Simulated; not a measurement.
Polymorphs of KP

Computed with an electronic-structure code, DFT PBE, scalar-relativistic, plane waves, PAW. Settings: cutoff 420 eV, Γ-centred meshes no coarser than 0.19 Å⁻¹ for metals and 0.3 Å⁻¹ for insulators (2π included), Gaussian smearing.

All energies are static (0 K, no zero-point motion). The comparison covers the computed candidates alone. For metals, differences of a few meV/atom aren't resolved. Magnetic atoms first started from parallel or listed moments, and other orders weren't tried. A dash marks a run without spin. The functional can misorder magnetic and non-magnetic phases.

```json
{"#": "1", "started from": "database cell", "space group": "P2_12_12_1 (No. 19)", "atoms": "16", "V (Å³/atom)": "28.8", "ΔE (meV/atom)": "0", "gap on mesh (eV)": "1.03", "net m per atom / largest site m (μB)": "-"}
{"#": "2", "started from": "database cell", "space group": "Fm-3m (No. 225)", "atoms": "2", "V (Å³/atom)": "37.8", "ΔE (meV/atom)": "1008", "gap on mesh (eV)": "0.00", "net m per atom / largest site m (μB)": "1.00 / 1.52"}
```

The lowest structure: Space group P2_12_12_1 (No. 19), orthorhombic, a = 6.106 Å, b = 6.612 Å, c = 11.426 Å. K on Wyckoff site a (4 atoms of the primitive cell) has 5 P at 3.24–3.43 Å, 1 K at 3.53 Å, 2 P at 3.66–3.76 Å, 1 K at 3.75 Å, 5 K at 4.01–4.16 Å and 1 P at 4.13 Å (next K at 4.51 Å); K on Wyckoff site a (4 atoms of the primitive cell) has 5 P at 3.19–3.34 Å and 1 K at 3.53 Å (next K at 3.75 Å); around P on Wyckoff site a (4 atoms of the primitive cell) lie 2 P at 2.26–2.29 Å; P on Wyckoff site a (4 atoms of the primitive cell) has 2 P at 2.26–2.29 Å. Its energy against the elements is -0.444 eV/atom. The zero of energy is the lowest elemental structures computed at the same level; no fitted shifts are applied.

```cif
data_structure
_symmetry_space_group_name_H-M 'P2_12_12_1'
_symmetry_Int_Tables_number 19
_cell_length_a 6.1061
_cell_length_b 6.6118
_cell_length_c 11.4263
_cell_angle_alpha 90.000
_cell_angle_beta 90.000
_cell_angle_gamma 90.000
_cell_volume 461.31
loop_
_atom_site_label
_atom_site_type_symbol
_atom_site_symmetry_multiplicity
_atom_site_Wyckoff_symbol
_atom_site_fract_x
_atom_site_fract_y
_atom_site_fract_z
_atom_site_occupancy
K1 K 4 a 0.39735 0.38395 0.91684 1
K2 K 4 a 0.66489 0.64418 0.21554 1
P1 P 4 a 0.16584 0.68865 0.10087 1
P2 P 4 a 0.90644 0.58167 0.97039 1
```

The second: Space group Fm-3m (No. 225), cubic, a = 6.714 Å. K has 6 P at 3.36 Å; P has 6 K at 3.36 Å.

Time and hardware: 6 of the runs behind this took 4.4 s to 14 min of wall time each (median 94 s), on one thread of Arm Neoverse V1 or Intel Xeon at 2.5 GHz (Skylake/Cascade Lake), where recorded. Launch command of the longest: `dft run input.yaml --threads 1 --pin off --max-ram 2560MiB --backend cpu --events-out ev --progress --plain --runs-dir out`. Some hosts were shared, and the program was a development build.
